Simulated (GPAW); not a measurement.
PtSe2 (Sudovikovite): relaxation of cell and atoms with PBEsol+D4

The system is PtSe2 (Sudovikovite).

```
Pt Se
1.0
     3.72400    0.00000    0.00000
    -1.86200    3.22508    0.00000
     0.00000    0.00000    5.06200
Pt Se
1 2
Cartesian
  0.0000 0.0000 0.0000
  1.8620 1.0750 3.7965
  0.0000 2.1501 1.2655
```

- Program: GPAW 26.7.0
- Task: relaxation of cell and atoms
- Functional: PBEsol
- Dispersion: D4
- Potentials or basis: PAW data sets generated in the run's folder for this functional
- Cutoff: 600 eV
- Basis: pw
- k mesh: 7 × 7 × 5
- Occupations: fermi-dirac, width 0.05 eV
- Spin: no spin polarisation
- Maxiter: 150
- Optimizer: BFGS
- Fmax: 0.02 eV/Å
- Max steps: 60
- Convergence: density=1e-05 forces=0.0001

```json
{
  "Relaxed volume": "19.11 Å³/atom",
  "Relaxed cell": "a = 3.745 Å, b = 3.745 Å, c = 4.718 Å, α = 90.00°, β = 90.00°, γ = 120.00°",
  "Space group after relaxing (to 0.05 Å)": "P-3m1 (No. 164)",
  "Energy gained by relaxing": "19.7 meV/atom",
  "Ionic steps": "12",
  "Pressure after relaxing": "0.0 GPa",
  "Largest force after relaxing": "0.003 eV/Å",
  "Band gap on the k mesh": "none (metal or under the smearing width)",
  "Dispersion energy per atom": "-0.304 eV"
}
```

Forces in eV/Å, atoms in the order of the input:
```
Pt   0.000  0.000  0.000
Se   0.000  0.000 -0.003
Se   0.000  0.000  0.003
```

Step by step:
```csv
step,energy change (eV),largest force (eV/Å),pressure (GPa),volume (Å³)
1,0.0000,0.3858,-0.02,60.80
2,-0.0043,0.3223,-0.41,60.79
3,-0.0205,0.0353,-2.25,60.49
4,-0.0255,0.1102,-2.35,60.14
5,-0.0393,0.2576,-1.47,58.52
6,-0.0444,0.1948,-0.42,57.89
7,-0.0484,0.0335,0.83,57.48
8,-0.0501,0.0127,1.07,57.39
9,-0.0558,0.1001,1.23,57.16
10,-0.0585,0.0779,0.70,57.16
11,-0.0591,0.0256,0.17,57.27
12,-0.0592,0.0032,0.01,57.32
```

Final structure:
```cif
data_structure
_symmetry_space_group_name_H-M 'P 1'
_symmetry_Int_Tables_number 1
_cell_length_a 3.7452
_cell_length_b 3.7452
_cell_length_c 4.7185
_cell_angle_alpha 90.000
_cell_angle_beta 90.000
_cell_angle_gamma 120.000
_cell_volume 57.32
loop_
_atom_site_label
_atom_site_type_symbol
_atom_site_fract_x
_atom_site_fract_y
_atom_site_fract_z
_atom_site_occupancy
Pt1 Pt 0.00000 0.00000 0.00000 1
Se1 Se 0.66666 0.33334 0.73154 1
Se2 Se 0.33334 0.66666 0.26846 1
```

Levels at points of the mesh, in eV from the Fermi level:
```csv
k point,band 10,band 11,band 12,band 13,band 14,band 15,band 16,band 17,band 18,band 19
"(0.00, 0.00, 0.00)",-3.93,-2.52,-1.03,-1.03,0.89,0.98,0.98,3.08,4.23,7.21
```

Wall time 12 min on 1 thread of AMD EPYC 7R43 64-Core Processor (Zen 3) (shared host), peak memory 0.59 GiB.

Caveat: the real-space grid changes only in steps as the cell moves; pairwise dispersion overbinds metals, which lowers pressure and volume. The run has no spin-orbit coupling, so splittings on Pt are missing.
